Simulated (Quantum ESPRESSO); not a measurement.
## TaRu in Quantum ESPRESSO: the effect of target pressure

Crystal: TaRu.

```
Ta Ru
1.0
     3.18700    0.00000    0.00000
     0.00000    3.18700    0.00000
     0.00000    0.00000    3.18700
Ta Ru
1 1
Direct
  0.50000 0.50000 0.50000
  0.00000 0.00000 0.00000
```

Alike in all runs:

```yaml
Program: Quantum ESPRESSO 7.5
Task: phonons
Functional: PBEsol
Potentials_or_basis: PseudoDojo 0.4.1 SR PBEsol standard
Cutoff: 1143 eV
Density_cutoff: 4572 eV
k_mesh: 7 × 7 × 7
Occupations: cold, width 0.2 eV
Spin: no spin polarisation
```

Each run relaxes the cell or the atoms first.

| target pressure | relaxed volume (Å³/atom) | highest phonon frequency (cm⁻¹) |
| --- | --- | --- |
| 0 GPa | ? | ? |
| 2 GPa | 15.34 | 153 |
| 5 GPa | 15.18 | 159 |
| 10 GPa | 14.94 | 167 |
| 15 GPa | 14.71 | 176 |

Q: What does the run with target pressure 0 GPa give?

A: Relaxed volume 15.46 Å³/atom; highest phonon frequency 149 cm⁻¹.

Worked out: In Murnaghan's law V^(-B') rises as a straight line in P. The other rows fit best with B' = 3.9, V0 = 15.45 Å³/atom and B0 = 278 GPa, which gives 15.45 Å³/atom at 0 GPa, against the run's 15.46. A straight line through the other rows of the highest phonon frequency, of slope 1.74 cm⁻¹ per GPa, extrapolates to 150 cm⁻¹, against the run's 149.

Caveats: the mesh is thin for the phonons of a metal; the cell is more than 3 GPa from zero pressure, which shifts response properties (some runs).

Runs at the PBE level aren't shown here.

Cost: 5 timed runs behind this (PBEsol phonon) needed 2.7 to 2.8 min of wall time each (median 2.7 min), on one thread of Intel Xeon 6975P-C (Granite Rapids). The hosts were shared with other jobs, which can slow a run.
